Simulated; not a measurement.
Sr on an Al site in Al2O3, calculated

Computed with a plane-wave PAW code (scalar-relativistic, PAW set soft_2): PBEsol, collinear spin where a state has unpaired electrons to hold, 420 eV cutoff, k-mesh 2×2×2 shifted by half a step.

The relaxed host crystal (Kohn–Sham gap 6.03 eV over the whole zone):

```xyz
10
Lattice="2.3869 1.3781 4.3383 -2.3869 1.3781 4.3383 0.0000 -2.7562 4.3383" Properties=species:S:1:pos:R:3 pbc="T T T"
Al    0.0000    0.0000    1.9252
Al    0.0000    0.0000    4.5823
Al    0.0000    0.0000    8.4326
Al    0.0000    0.0000   11.0897
O     0.9268    1.3781    7.5920
O    -0.7301    1.4917    5.4229
O     0.7301   -1.4917    7.5920
O    -1.6569    0.1136    7.5920
O     1.6569   -0.1136    5.4229
O    -0.9268   -1.3781    5.4229
```

Supercell of 40 atoms, rows of the matrix [[1,-1,-1],[-1,-1,1],[-1,1,-1]] times the cell vectors; Sr on an Al site at (0.148, 0.148, 0.148) in fractions of the cell above. Atoms are relaxed at the host's cell; charged cells sit in a uniform background.

Nearest atoms to the Sr atom: in the perfect crystal O 1.86 Å, O 1.86 Å, O 1.86 Å, O 1.97 Å, O 1.97 Å, O 1.97 Å; charge 0: O 2.14 Å, O 2.14 Å, O 2.14 Å, O 2.45 Å, O 2.45 Å, O 2.45 Å; charge -1: O 2.13 Å, O 2.13 Å, O 2.13 Å, O 2.45 Å, O 2.45 Å, O 2.45 Å.

```
charge  moment of the cell (μB)  moment on Sr (μB)  gap of the cell on the mesh (eV)                         carriers
     0                     1.00               0.03                              0.00  level in the gap, partly filled
    -1                     0.00               0.00                              6.33                none in the bands
```

On this mesh the host's own supercell has a gap of 7.12 eV.

At charge 0 a level in the gap is left partly filled; a distortion or another spin state could split it and lower the energy.

Formation energy of the neutral defect: 6.35 eV, taking atoms from and to the elements' standard states (no corrections for gases), so it belongs to those chemical potentials alone.

Relaxed cell at charge -1:

```
Al2O3 Sr_Al charge -1
1.0
     4.7739    2.7562   -4.3383
     0.0000   -5.5124   -4.3383
    -4.7739    2.7562   -4.3383
Sr Al O
1 15 24
Direct
  0.8903 0.3903 0.3903
  0.3540 0.3491 0.8576
  0.3576 0.8540 0.3491
  0.8491 0.8576 0.8540
  0.6569 0.1569 0.1569
  0.1527 0.1392 0.6544
  0.1544 0.6527 0.1392
  0.6392 0.6544 0.6527
  0.3509 0.8509 0.8509
  0.8432 0.8596 0.3527
  0.8527 0.3432 0.8596
  0.3596 0.3527 0.3432
  0.1469 0.6469 0.6469
  0.6461 0.6519 0.1458
  0.6458 0.1461 0.6519
  0.1519 0.1458 0.1461
  0.5941 0.7494 0.9006
  0.0872 0.7396 0.4004
  0.1050 0.2476 0.9044
  0.5855 0.2393 0.4094
  0.5912 0.9165 0.2396
  0.0968 0.8945 0.7551
  0.1450 0.4043 0.2073
  0.5930 0.4025 0.7406
  0.4006 0.0941 0.7494
  0.9094 0.0855 0.2393
  0.9004 0.5872 0.7396
  0.4044 0.6050 0.2476
  0.2494 0.9006 0.0941
  0.7476 0.9044 0.6050
  0.7393 0.4094 0.0855
  0.2396 0.4004 0.5872
  0.7396 0.0912 0.9165
  0.2406 0.0930 0.4025
  0.2551 0.5968 0.8945
  0.7073 0.6450 0.4043
  0.4165 0.2396 0.0912
  0.9043 0.2073 0.6450
  0.9025 0.7406 0.0930
  0.3945 0.7551 0.5968
```

Caveats: semilocal functionals make gaps too small, which shifts levels too; small supercell, so energies and levels can be off by tenths of an eV; the atoms kept the symmetry of the start, so a distorted state could lie lower.

Run times: 6 of the runs behind this needed 4 to 84 s of wall time each (median 21 s), on 8 threads of Intel Xeon at 2.5 GHz (Skylake/Cascade Lake). For example: PBEsol single point (40 atoms), 4 s; PBEsol cell relaxation (10 atoms), 18 s; PBEsol relaxation (2 runs, 40 atoms), 24 to 68 s each; PBEsol phonon run, 84 s. Launch command: `dft run input.yaml --threads 8 --pin off --max-ram 16384MiB --backend cpu --events-out ev --progress --plain --runs-dir out`. This isn't a like-for-like benchmark. The machines were shared with other jobs. The program was a development build.
